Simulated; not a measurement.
# Calculated with an electronic-structure code: Ga$_{3}$Pt$_{2}$, settings compared

The command:

```bash
dft run input.yaml --threads 1 --pin off --max-ram 2560MiB --backend cpu --events-out ev --progress --plain --runs-dir out
```

The input file (plane waves):

```yaml
crystal:
  lattice:
    - [4.229259, 0.0, 0.0]
    - [-2.114629, 3.662648, 0.0]
    - [0.0, 0.0, 5.181343]
  atoms:
    - { symbol: Pt, position: [0.3333, 0.6667, 0.16] }
    - { symbol: Pt, position: [0.6667, 0.3333, 0.84] }
    - { symbol: Ga, position: [0.0, 0.0, 0.0] }
    - { symbol: Ga, position: [0.3333, 0.6667, 0.633] }
    - { symbol: Ga, position: [0.6667, 0.3333, 0.367] }
  symmetry: { tolerance: 0.0003 }
kpoints:
  mp_grid: { grid: [5, 5, 4], shift: [0, 0, 0] }
magnetization:
  spin_polarized: false
scf:
  occupations: { method: fermi_dirac, width: 0.0802 }
hamiltonian:
  pseudopotentials: { kind: paw }
  xc: pbe
basis:
  ecutwfc: 420
output:
  forces: true
  stress: true
  eigenvalues: true
```

Origin of the cell: a database entry, scaled a little.

Output of this run (shortened):

```
SCF iter   1: F=—  HF=-36397.903819 eV  Δρ=3.74e-3  dr2=1.63e-2
SCF iter   2: F=—  HF=-36397.908785 eV  Δρ=3.70e-3  dr2=2.74e-2  defer=25
SCF iter   3: F=—  HF=-36397.902298 eV  Δρ=6.89e-4  dr2=5.89e-4  defer=25
SCF iter   4: F=—  HF=-36397.902135 eV  Δρ=9.73e-5  dr2=9.12e-6  defer=8
SCF iter   5: F=—  HF=-36397.902106 eV  Δρ=3.35e-5  dr2=6.15e-7  defer=6
SCF iter   6: F=-36397.902106 eV  HF=-36397.902106 eV  Δρ=6.29e-6  dr2=1.44e-8
SCF 1 converged in 6 iterations: F = -36397.902106 eV  dr2 = 1.44e-8
SCF converged after 6 iterations
Free energy (F): -36397.902106 eV
Harris-Foulkes:  -36397.902106 eV  (|F-HF|=1.35e-8)
Internal energy: -36397.877297 eV  (E = F + TS)
E sigma→0 (E₀):  -36397.889702 eV
Entropy (-TS):   -0.024809 eV (-4.962 meV/atom)
Fermi energy:    16.199090 eV
--- Per-component energies (eV) ---
  E_band       = -415.100161
  E_kinetic    = 1630.928874
  E_local      = -8960.144159  (includes V_loc(G=0)·N_el)
  E_nonlocal   = 1674.266735
  E_hartree    = 3920.850181
  E_xc         = -734.740198
  E_vxc        = -785.124858  (∫ρ·V_xc dr)
  E_paw        = -24877.852127  (= ΣΔE_a)
  E_vpaw       = -1816.727461  (= ΣTr[D̂ρ^β])
  E_aug_tail   = 0.000045  (compensation charges beyond the density's cutoff)
  E_ewald      = -9051.186648
  E_smearing   = -0.024809  (= −TS)
  Σ components = -36397.902106   (vs F -36397.902106, Δ=0.00e0)
--- Forces (eV/Å), atoms counted from 1 ---
  atom   1  Pt    -0.000000     0.000000    -0.142927
  atom   2  Pt     0.000000     0.000000     0.142927
  atom   3  Ga     0.000000     0.000000     0.000000
  atom   4  Ga    -0.000000     0.000000     0.571093
  atom   5  Ga    -0.000000    -0.000000    -0.571093
  max |Σ_I F_I| component: 1.11e-16 eV/Å
--- Stress (GPa, compression-positive) ---
        8.722230      -0.000000      -0.000000
       -0.000000       8.722230      -0.000000
       -0.000000      -0.000000       9.699487
  P = ⅓ Tr σ = 9.0480 GPa (90.480 kbar)
```

The same input was run again with these changes:

1. `kpoints.mp_grid.grid` [5, 5, 4] → [2, 2, 1]
2. `accuracy` default → medium
3. `scf.occupations.method` fermi_dirac → gaussian; `scf.occupations.width` 0.0802 → 0.05; `scf.initial_density.chi_scale` default → 0.0; `accuracy` default → low
4. `basis.ecutwfc` 420 → "800 eV"; `scf.occupations.width` 0.0802 → 0.01; `scf.algorithm` default → density_mixing

```
 run        end  SCF iterations  P (GPa)  max force component (eV/Å)  gap on mesh (eV)  moment (μB)  ΔE(σ→0) (meV/atom)
base  converged               6     9.05                       0.571              none            –                   0
   1  converged               8     2.95                       0.441                 –            –              121.40
   2  converged               6     9.05                       0.571              none            –                0.00
   3  converged               9     8.89                       0.589              none            –                1.00
   4  converged               9     8.81                       0.601              none            –               -0.99
```

Energies are compared only where functional, datasets, charge and starting cell are the same.

Not properties of the system: run 1 (too coarse or loose: `kpoints.mp_grid.grid` = [2, 2, 1]), run 3 (too coarse or loose: `accuracy` = low).

Caveats of the base run: no moments, though an odd count or open d shells may carry them; no spin-orbit coupling, though heavy elements are present; the k mesh is coarse if the cell is a metal.

Time of the base run: 4.2 s on 1 thread of Arm Neoverse V2, with other jobs on the host, peak memory 0.35 GiB, from the program's own first density.
